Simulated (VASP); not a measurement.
Here is a VASP 6.6.1 calculation.

Contents of INCAR:

```
  PREC = Accurate
  ENCUT = 520
  EDIFF = 1E-7
  ISMEAR = -1
  SIGMA = 0.05
  LREAL = F
  LASPH = T
  NELM = 100
  ALGO = Fast
  ISIF = 2
  LWAVE = F
  LCHARG = F
  GGA = PE
  NBANDS = 14
```

Contents of KPOINTS:

```
Automatic mesh
0
Gamma
  12 12 12
```

The input POSCAR:

```
LiHg
1.0
    3.2870000000      0.0000000000      0.0000000000
    0.0000000000      3.2870000000      0.0000000000
    0.0000000000      0.0000000000      3.2870000000
Li Hg
1 1
Direct
    0.0000000000      0.0000000000      0.0000000000
    0.5000000000      0.5000000000      0.5000000000
```

Potentials or basis: VASP PAW PBE potentials, release 64 (Li_sv, Hg).

Run with:

```bash
$ cat potpaw_PBE.64/Li_sv/POTCAR potpaw_PBE.64/Hg/POTCAR > POTCAR
$ mpirun -np 1 vasp_std > vasp.out
```

(1) Predict the band gap on the k mesh.

Answers

(1) none (metal or under the smearing width).

The PBE single point behind this (2 atoms in its input) took 21 s of wall time on one MPI rank of Intel Xeon Platinum 8488C (Sapphire Rapids). The host was shared with other jobs, which can slow a run.
